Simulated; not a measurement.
## SnS with fluorine replacing S: Gradients around a point defect

Defect: fluorine replacing S, cell charge +1, 24 atoms; a supercell of SnS (space group Cmcm) built from a Materials Project structure (computed, not necessarily an observed phase), with all atoms left at the host's positions.

Space group Amm2 (No. 38); a = 8.1806, b = 12.2713, c = 11.7962 Å.

```
site  Wyckoff  site symmetry       x       y       z
 Sn1       2b            mm2  0.5000  0.5000  0.7051
 Sn2       2a            mm2  0.0000  0.5000  0.7051
 Sn3       4e            m..  0.5000  0.6667  0.2051
 Sn4       4d            m..  0.0000  0.6667  0.2051
 Sn7       4c            .m.  0.2500  0.5000  0.9616
 Sn9       8f              1  0.2500  0.6667  0.4616
   F       2b            mm2  0.5000  0.5000  0.4872
 S14       2a            mm2  0.0000  0.5000  0.4872
 S15       4e            m..  0.5000  0.6667  0.9872
 S16       4d            m..  0.0000  0.6667  0.9872
 S19       4c            .m.  0.2500  0.5000  0.1795
 S21       8f              1  0.2500  0.6667  0.6795
```

One atom of each set is listed; the run and its k-mesh use a cell of 24 atoms with edges of 8.51, 11.80, 8.18 Å.

The numbers come from a DFT calculation (PBE, plane waves and PAW, scalar-relativistic, 420 eV cutoff, Γ-centred 3×3×3 k-points, Fermi–Dirac smearing 0.01 eV, cell charge +1).

Conventions: |V_zz| ≥ |V_yy| ≥ |V_xx|, η = (V_xx − V_yy)/V_zz, C_Q = eQV_zz/h.

Moments used: Q(33S) = -69.40 mb. A dash for C_Q marks nuclei without such a moment.

Question: List the sites by distance from the defect with their parameters.

Answer: The run is not spin-polarised.

| site | atoms alike | distance (Å) | to the next image (Å) | V_zz (10²¹ V/m²) | η | C_Q (MHz) |
| --- | --- | --- | --- | --- | --- | --- |
| F | 1 | 0.00 | 8.18 | 1.51 | 0.02 | – |
| Sn1 | 1 | 2.57 | 6.98 | 11.90 | 0.05 | – |
| Sn9 | 4 | 2.91 | 6.47 | -19.95 | 0.59 | – |
| S21 | 4 | 3.68 | 5.84 | 1.08 | 0.58 | -1.82 |
| Sn3 | 2 | 3.91 | 4.83 | -17.01 | 0.04 | – |
| S14 | 1 | 4.09 | 4.09 | 0.39 | 0.92 | -0.657 |
| S16 | 2 | 5.78 | 5.78 | -0.83 | 0.21 | 1.39 |
| Sn7 | 2 | 5.96 | 6.47 | -17.96 | 0.06 | – |

The nearest sites are listed, then the nearest (where missing) and the farthest of each element: 8 of 12 sites, with |V_zz| up to 17.12 on the others.

In the pure host the sites of S and Sn aren't cubic and carry a gradient already, which isn't given here, so their values aren't the defect's effect alone.

The impurity has 5 Sn at 2.57–2.91 Å.

The defect repeats with the cell of 24 atoms, so it feels its images. S14, S16 and Sn7 lie about as near to a second image as to the first, so V_zz and η there (zeros too) aren't those beside a lone defect. A uniform background compensates the cell's charge. Without spin–orbit coupling (the program notes it for Sn) the gradients can shift by some per cent, and by up to a factor of two as the program warns. With a gap of 0.7 eV on this mesh, small gradients can still move by 0.1 × 10²¹ V/m² or more as the k-mesh gets denser. The neighbours have not yet relaxed around the defect (largest force 0.86 eV/Å), and relaxing can change the values around it severalfold. Where η is near 1 the sign of V_zz means little.

The run took 2.3 min of wall time (2.3 min of CPU time) and 1.2 GiB at its peak, on 1 thread of Arm Neoverse V1 (aarch64; 8 cores open to the job, memory cap 3.0 GiB, no GPU), a shared host with a load of 0.4 a core.
